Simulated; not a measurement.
**Ti: stiffness from a series of strains**

```
CELL_PARAMETERS angstrom
2.95000 0.00000 0.00000
-1.47500 2.55477 0.00000
0.00000 0.00000 4.68600
ATOMIC_POSITIONS crystal
Ti 0.33333 0.66667 0.25000
Ti 0.66667 0.33333 0.75000
```

Atom numbers follow the list: Ti1, Ti2.

The cell is COD entry 9008517, as deposited and not checked against the literature; nothing was relaxed.

All numbers below come from an electronic-structure code, DFT, PBE, all-electron LAPW, scalar-relativistic.

The runs use a Γ-centred 13×13×7 k mesh, Fermi–Dirac smearing of 0.08 eV, basis error target 0.5 meV/atom, no spin polarisation.

The strain is applied along the Cartesian axes of the cell as listed (γ is the engineering shear, twice εxy = εyz = εzx). Fractional coordinates are held (clamped ions).

σ is the change of stress from the unstrained cell, whose pressure is -1.58 GPa (positive in compression); in σ tension is positive, so slopes are stress–strain coefficients at that pressure. In a metal the k mesh adds noise.

Only quantities that a quadratic follows smoothly over the whole series are listed; rougher ones are left out.

```
      γ  σxy (GPa)  σyz (GPa)
-0.0300      -1.93      -1.27
-0.0200      -1.28      -0.84
 0.0000       0.00       0.00
 0.0100       0.61       0.40
 0.0200       1.20       0.77
 0.0300       1.75       1.11
```

**Question.** Fit the series and read off the stiffness at zero strain.

**Answer.** Least-squares fits y = p0 + p1 x + p2 x² to the rows give σxy (GPa): p1 = 61.5, p2 = -100; σyz (GPa): p1 = 39.9, p2 = -94.

**Question.** One run, at γ = -0.0100, is withheld. Predict its row.

**Answer.** The fits give -0.62, -0.40; the run gave -0.63, -0.41.

Run times: 7 timed runs behind this (inputs of 2 atoms) needed 16 to 44 s of wall time each (median 41 s), on one thread of Intel Xeon 6975P-C (Granite Rapids), where recorded. Launch command of the longest: `dft run input.yaml --threads 1 --pin off --max-ram 3072MiB --backend cpu --events-out ev --progress --plain --runs-dir out`. Some hosts were shared with other jobs. The program was a development build.
